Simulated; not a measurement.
**The polar optical mode of CsI at 21 GPa, worked through**

All numbers below come from an electronic-structure code, DFT PBE, scalar-relativistic, plane waves, PAW. Settings: 420 eV plane-wave cutoff, Γ-centred 6×6×6 mesh, fixed occupations. No spin polarisation. Phonons by linear response, acoustic sum rule imposed.

The cell, relaxed at 21 GPa:
```
Cs I
1.0
     0.00000    3.24019    3.24019
     3.24019    0.00000    3.24019
     3.24019    3.24019    0.00000
Cs I
1 1
Direct
  0.00000 0.00000 0.00000
  0.50000 0.50000 0.50000
```

Spin–orbit coupling is left out, which matters for heavy elements. Other phases may be more stable at this pressure.

Linear response gives ν_TO = 153.6 cm⁻¹, Born charges ±1.221 e (positive on Cs) and ε∞ = 4.220. The primitive cell holds 68.036 Å³, and the masses are 132.905 and 126.904 amu.

Problem. Find ν_LO and the static dielectric constant.

Solution. The long-wave field adds a restoring force: ω_LO² − ω_TO² = Z*²e²/(ε_vac ε∞ μV). In these units ν_LO² − ν_TO² = 4.92064×10⁷ Z*²/(μ V ε∞) cm⁻², with μ = m₁m₂/(m₁ + m₂) = 64.918 amu: 3934 cm⁻². So ν_LO = √(153.6² + 3934) = 165.9 cm⁻¹, and the run gives 165.9. Lyddane–Sachs–Teller then gives ε0 = ε∞ (ν_LO/ν_TO)² = 4.92, against 4.92 in the run (it forms both from the same three quantities, so the match checks the arithmetic only). Between ν_TO and ν_LO the dielectric function is negative and an undamped crystal reflects fully: a reststrahlen band from 60.3 to 65.1 μm.

Problem. What do the Clausius–Mossotti polarisability and the Szigeti charge come to?

Solution. With the Lorentz local field, α = (3V/4π)(ε∞ − 1)/(ε∞ + 2) = 8.41 Å³ for the pair, and e_S = 3Z*/(ε∞ + 2) = 0.59 e. The Born charge includes the electrons' response to the dipole's own local field, and e_S takes that enhancement out. The Lorentz field assumes point-like polarisable ions, a poor picture once ε∞ is this large, since the electron clouds then overlap or are shared, so both numbers are formal here.

Problem. How strongly does a slow electron couple to the LO mode?

Solution. For one isotropic parabolic band, Fröhlich's constant is α_F = (1/ε∞ − 1/ε0) √(m* Ry/ħω_LO), with Ry = 13.606 eV, ħω_LO = 20.6 meV and m* in free-electron masses: α_F = 0.0338 × 25.72 × √m* = 0.87 √m*. The band mass isn't part of this run; for m* = 0.1, 0.3 and 1 it gives 0.28, 0.48, 0.87. In weak coupling the polaron lies α_F ħω_LO below the band edge (10 meV at m* = 0.3) with a mass m*(1 + α_F/6); past α_F of about 5 or 6 that expansion fails. A semilocal functional's ε∞ tends to be too large, which taken alone lowers α_F.

This rock-salt form isn't the usual stable structure of the compound at low pressure.

The PBE phonon run behind this needed 47 s on one thread (processor not recorded). The program was a development build.
